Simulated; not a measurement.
# BN with a defect (N vacancy): a single-point run

The task is a single point on BN with a defect (N vacancy) that gives the gradients at the nuclei.

Method: DFT, PBE, plane-wave PAW, default files, scalar-relativistic.

## 1. The system as given

Symmetry: P-6m2, No. 187, hexagonal system. The conventional cell has a = 7.505 Å, b = 7.505 Å, c = 7.369 Å, α = 90.00°, β = 90.00°, γ = 120.00°. B (site symmetry mm2) is surrounded by 2 N at 1.44 Å. Around B (site symmetry mm2) lie 3 N at 1.44 Å. N (site symmetry m) has 3 B at 1.44 Å as nearest neighbours. Around N (site symmetry -6m2) lie 3 B at 1.44 Å. Only part of the 13 independent sites is listed.

The input asks for a charge of +2 e on the cell.

Structure file:

```xyz
35
Lattice="7.5049 0.0000 0.0000 -3.7525 6.4995 0.0000 0.0000 0.0000 7.3693" Properties=species:S:1:pos:R:3 pbc="T T T"
B     1.2508    0.7222    5.5270
B     0.0000    2.8886    5.5270
B    -1.2508    5.0551    5.5270
B     3.7525    0.7222    5.5270
B     2.5016    2.8886    5.5270
B     1.2508    5.0551    5.5270
B     6.2541    0.7222    5.5270
B     5.0033    2.8886    5.5270
B     3.7525    5.0551    5.5270
B     0.0000    1.4443    1.8423
B    -1.2508    3.6108    1.8423
B    -2.5016    5.7773    1.8423
B     2.5016    1.4443    1.8423
B     1.2508    3.6108    1.8423
B     0.0000    5.7773    1.8423
B     5.0033    1.4443    1.8423
B     3.7525    3.6108    1.8423
B     2.5016    5.7773    1.8423
N    -1.2508    2.1665    5.5270
N    -2.5016    4.3330    5.5270
N     2.5016    0.0000    5.5270
N     1.2508    2.1665    5.5270
N     0.0000    4.3330    5.5270
N     5.0033    0.0000    5.5270
N     3.7525    2.1665    5.5270
N     2.5016    4.3330    5.5270
N     0.0000    0.0000    1.8423
N    -1.2508    2.1665    1.8423
N    -2.5016    4.3330    1.8423
N     2.5016    0.0000    1.8423
N     1.2508    2.1665    1.8423
N     0.0000    4.3330    1.8423
N     5.0033    0.0000    1.8423
N     3.7525    2.1665    1.8423
N     2.5016    4.3330    1.8423
```

## 2. The calculation

File input.yaml:

```yaml
crystal:
  lattice:
    - [7.5049186035, 0.0, 0.0]
    - [-3.7524593018, 6.4994501639, 0.0]
    - [0.0, 0.0, 7.36932017]
  atoms:
    - { symbol: B, position: [0.2222222222, 0.1111111111, 0.75], spin: 0.5 }
    - { symbol: B, position: [0.2222222222, 0.4444444444, 0.75] }
    - { symbol: B, position: [0.2222222222, 0.7777777778, 0.75] }
    - { symbol: B, position: [0.5555555556, 0.1111111111, 0.75] }
    - { symbol: B, position: [0.5555555556, 0.4444444444, 0.75] }
    - { symbol: B, position: [0.5555555556, 0.7777777778, 0.75] }
    - { symbol: B, position: [0.8888888889, 0.1111111111, 0.75], spin: 0.5 }
    - { symbol: B, position: [0.8888888889, 0.4444444444, 0.75] }
    - { symbol: B, position: [0.8888888889, 0.7777777778, 0.75], spin: 0.5 }
    - { symbol: B, position: [0.1111111111, 0.2222222222, 0.25] }
    - { symbol: B, position: [0.1111111111, 0.5555555556, 0.25] }
    - { symbol: B, position: [0.1111111111, 0.8888888889, 0.25] }
    - { symbol: B, position: [0.4444444444, 0.2222222222, 0.25] }
    - { symbol: B, position: [0.4444444444, 0.5555555556, 0.25] }
    - { symbol: B, position: [0.4444444444, 0.8888888889, 0.25] }
    - { symbol: B, position: [0.7777777778, 0.2222222222, 0.25] }
    - { symbol: B, position: [0.7777777778, 0.5555555556, 0.25] }
    - { symbol: B, position: [0.7777777778, 0.8888888889, 0.25] }
    - { symbol: "N", position: [0.0, 0.3333333333, 0.75] }
    - { symbol: "N", position: [0.0, 0.6666666667, 0.75] }
    - { symbol: "N", position: [0.3333333333, 0.0, 0.75] }
    - { symbol: "N", position: [0.3333333333, 0.3333333333, 0.75] }
    - { symbol: "N", position: [0.3333333333, 0.6666666667, 0.75] }
    - { symbol: "N", position: [0.6666666667, 0.0, 0.75] }
    - { symbol: "N", position: [0.6666666667, 0.3333333333, 0.75] }
    - { symbol: "N", position: [0.6666666667, 0.6666666667, 0.75] }
    - { symbol: "N", position: [0.0, 0.0, 0.25] }
    - { symbol: "N", position: [0.0, 0.3333333333, 0.25] }
    - { symbol: "N", position: [0.0, 0.6666666667, 0.25] }
    - { symbol: "N", position: [0.3333333333, 0.0, 0.25] }
    - { symbol: "N", position: [0.3333333333, 0.3333333333, 0.25] }
    - { symbol: "N", position: [0.3333333333, 0.6666666667, 0.25] }
    - { symbol: "N", position: [0.6666666667, 0.0, 0.25] }
    - { symbol: "N", position: [0.6666666667, 0.3333333333, 0.25] }
    - { symbol: "N", position: [0.6666666667, 0.6666666667, 0.25] }
magnetization:
  spin_polarized: true
total_charge: 2
kpoints:
  mp_grid: { grid: [3, 3, 3] }
  KSPACING: 60
scf:
  occupations: { method: fermi_dirac, width: 0.01 }
  max_iter: 50
hamiltonian:
  xc: pbe
  pseudopotentials: { kind: paw }
output:
  forces: true
  stress: true
  populations: true
  efg:
    quadrupole_moments_barn: { B: 0.04059, "N": 0.02044 }
    contact_densities: true
```

On the command line:

```bash
dft run input.yaml --threads 1 --pin off --max-ram 3072MiB --backend cpu --events-out ev --progress --plain --runs-dir out
```

What it wrote:

```text
Error: YAML parse error: error: line 47 column 3: unknown field `KSPACING`, expected one of mp_grid, list, band_path, initial_grid, further_shifts
  --> <input>:47:3
   |
45 | kpoints:
46 |   mp_grid: { grid: [3, 3, 3] }
47 |   KSPACING: 60
   |   ^ unknown field `KSPACING`, expected one of mp_grid, list, band_path, initial_grid, further_shifts
48 | scf:
49 |   occupations: { method: fermi_dirac, width: 0.01 }
   |
```

It took 0.01 s on 1 thread of Intel Xeon at 2.60GHz (Ice Lake), shared host; peak memory 0.08 GiB.

## 3. Diagnosis

The program refused the input before any cycle. Its message: «line 47 column 3: unknown field `KSPACING`, expected one of mp_grid, list, band_path, initial_grid, further_shifts»

The suspect setting: kpoints.KSPACING is 60. The input holds a keyword that this program doesn't have at that place; such names come from other codes or other sections.

Fix: delete kpoints.KSPACING.

## 4. The mended run

Besides the cure, the input differs in scf.max_iter.

input.yaml, as its differences from that of step 2:

```diff
@@ -46,6 +46,4 @@
   mp_grid: { grid: [3, 3, 3] }
-  KSPACING: 60
 scf:
   occupations: { method: fermi_dirac, width: 0.01 }
-  max_iter: 50
 hamiltonian:
```

On the command line:

```bash
dft run input.yaml --threads 1 --pin off --max-ram 3072MiB --backend cpu --events-out ev --progress --plain --runs-dir out
```

Excerpt of the output:

```text
[...]
Basis set: ecut = 420 eV, 7045 PW (Γ), exchange–correlation on 108×108×100 points (8 copies of the dense FFT grid, shifted against one another)
[...]
Magnetic group: BNS 187.209 (UNI 1439), of the structure as read, at distance tolerance 7.1e-5 Å
k-points: 6 of 27 (time reversal used)
[...]
SCF iter   1: F=—  HF=-9412.273463 eV  |F-HF|=—  |Δ(HF+E_count)|=         —  Δρ=7.76e-2 (↑7.68e-2 ↓7.76e-2)  dr2=9.59e1  dr2_m=8.79e-2  M=1.000 μB ∫|m|=1.083 μB  β_m=0.30  ethr=3.10e-3  ⟨swp⟩=6.3  Hψ=5797  notcnv=0  defer=74
preconditioner: auto → Resta (q_TF=auto, 2.323 Å⁻¹)  ε∞=2.9  [insulator: Δε(μ)=0.172 eV  Ē_g=16.686 eV  σ=0.010 eV  W_gap=1.00  n_scr=70 (ndim 8)  ℏωp=22.9 eV  f_vac=0.000  D(μ)=0.00/eV (n_scr^D=0)  ε∞_Penn≈2.9]
[...]
SCF iter   2: F=—  HF=-9390.334295 eV  |F-HF|=—  |Δ(HF+E_count)|=    2.19e1  Δρ=4.10e-2 (↑3.97e-2 ↓4.10e-2)  dr2=2.38e1  dr2_m=1.05e-1  M=0.033 μB ∫|m|=0.300 μB  β_m=0.30  ethr=3.10e-3  ⟨swp⟩=3.0  Hψ=2398  notcnv=0  defer=363
[...]
SCF iter  17: F=—  HF=-9381.490142 eV  |F-HF|=—  |Δ(HF+E_count)|=   1.92e-8  Δρ=2.22e-6 (↑1.74e-6 ↓2.22e-6)  dr2=3.59e-8  dr2_m=6.45e-9  M=0.181 μB ∫|m|=0.197 μB  β_m=0.71  ethr=1.99e-11  ⟨swp⟩=3.2  Hψ=3056  notcnv=0
SCF iter  18: F=-9381.490142 eV  HF=-9381.490142 eV  |F-HF|=1.27e-10  |Δ(HF+E_count)|=   1.56e-9  Δρ=2.95e-7 (↑2.95e-7 ↓2.54e-7)  dr2=4.01e-10  dr2_m=1.28e-10  M=0.181 μB ∫|m|=0.197 μB  ethr=1.99e-11  ⟨swp⟩=3.0  Hψ=2913  notcnv=0
[...]
SCF converged after 18 iterations
Magnetization: 0.1809 μB (68.5905 up, 68.4095 down)
[...]
Free energy (F): -9381.490142 eV
[...]
E sigma→0 (E₀):  -9381.488660 eV
[...]
Fermi energy:    3.165211 eV
[...]
  P = ⅓ Tr σ = 3.3090 GPa (33.090 kbar)
[...]
```

It took 65 s on 1 thread of Intel Xeon at 2.60GHz (Ice Lake), shared host; peak memory 0.88 GiB.

Site by site (atoms counted from 1): 11 of 13, those nearest the defect, the farthest of each element and the two largest gradients.

| site | atoms | distance from the defect (Å) | V_zz (10²¹ V/m²) | η | C_Q (MHz) |
| --- | --- | --- | --- | --- | --- |
| B1 | 1, 7, 9 | 1.44 | -2.73 | 0.62 | -2.68 (¹¹B) |
| N19 | 19, 20, 21, 22, … | 2.50 | 1.13 | 0.48 | 0.559 (¹⁴N) |
| B2 | 2, 3, 6 | 2.89 | 2.96 | 0.08 | 2.90 (¹¹B) |
| N27 | 27 | 3.68 | 1.17 | 0.00 | 0.577 (¹⁴N) |
| B4 | 4, 5, 8 | 3.82 | 2.73 | 0.11 | 2.68 (¹¹B) |
| B10 | 10, 12, 18 | 3.96 | 2.85 | 0.01 | 2.80 (¹¹B) |
| N23 | 23 | 4.33 | 0.080 | 0.00 | 0.039 (¹⁴N) |
| N25 | 25 | 4.33 | 0.16 | 0.00 | 0.077 (¹⁴N) |
| N28 | 28, 29, 30, 31, … | 4.45 | 1.57 | 0.01 | 0.777 (¹⁴N) |
| B11 | 11, 14, 15 | 5.31 | 2.85 | 0.01 | 2.79 (¹¹B) |
| N32 | 32 | 5.69 | 1.23 | 0.00 | 0.608 (¹⁴N) |

Conventions: |V_zz| ≥ |V_yy| ≥ |V_xx|, η = (V_xx − V_yy)/V_zz, C_Q = eQV_zz/h. Nuclear quadrupole moments: year-2017 set (Pyykkö).

## 5. What came out

| quantity | value |
| --- | --- |
| first try | refused |
| cause | a key that the program doesn't have there |
| second try | converged, 18 SCF cycles |
| energy (zero set by the potentials) | -9381.4901 eV |
| pressure | 3.31 GPa |
| absolute moment | 0.20 μB |
| largest force | 1.654 eV/Å |
| largest V_zz in size | 2.96 × 10²¹ V/m² at B2 |

**Reading.** With the input mended the run converges in 18 SCF cycles. The largest force in the second run is 1.654 eV/Å, so the atoms are not at their relaxed places.
